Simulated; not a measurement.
Sb2S3: which input changes reach the field gradients?

Cell: a COD entry, taken as it stands.

Space group Pnma (No. 62); a = 11.3110, b = 3.8389, c = 11.2230 Å.

| site | Wyckoff | site symmetry | x | y | z |
| --- | --- | --- | --- | --- | --- |
| Sb1 | 4c | .m. | 0.4706 | 0.2500 | 0.3260 |
| Sb5 | 4c | .m. | 0.3506 | 0.7500 | 0.0360 |
| S9 | 4c | .m. | 0.2921 | 0.2500 | 0.1918 |
| S13 | 4c | .m. | 0.5498 | 0.7500 | 0.1230 |
| S17 | 4c | .m. | 0.3751 | 0.7500 | 0.4389 |

One atom of each set is listed.

Reference run. The numbers come from a DFT calculation (PBE, plane waves and PAW, scalar-relativistic, 420 eV cutoff, Γ-centred 3×7×3 k-points, Fermi–Dirac smearing 0.02 eV).

It gives V_zz (10²¹ V/m²) Sb5 -20.2 (η 0.02), S17 -13.28 (η 0.41), among others. Each of these runs changes the input as listed (caps on SCF iterations aside):

A. scf.convergence.dr2_threshold: not typed → -1e-06
B. kpoints.mp_grid.grid: [3, 7, 3] → [3, 6, 4]

**Question.** Which of these changes matter for the gradients?

**Answer.** 

```json
{"run": "A", "Sb5 V_zz (η)": "–", "S17 V_zz (η)": "–", "largest change of a gradient tensor, all atoms": "–", "note": "refused: invalid value for `scf.convergence.dr2_threshold`: must be finite and > 0"}
{"run": "B", "Sb5 V_zz (η)": "-20.2 (0.03)", "S17 V_zz (η)": "-13.29 (0.41)", "largest change of a gradient tensor, all atoms": "0.05", "note": "converged"}
```

Run B moves a gradient tensor by up to 0.05, on S13 (V_zz from 6.71 to 6.71); against its own size the tensor moves most on S9 among sites above 0.3 (by 0.05, V_zz from 4.93 to 4.95). Run A holds an SCF threshold far outside the usual range.

On the reference run: The largest force is 0.3 eV/Å, so the atoms aren't at the calculated equilibrium and relaxing them would move these values. Without spin–orbit coupling (the program notes it for Sb) the gradients can shift by some per cent, and by up to a factor of two, as the program warns. With these PAW files V_zz is typically within 2 to 3 % of all-electron values, but misses above 10 % occur on Sb.
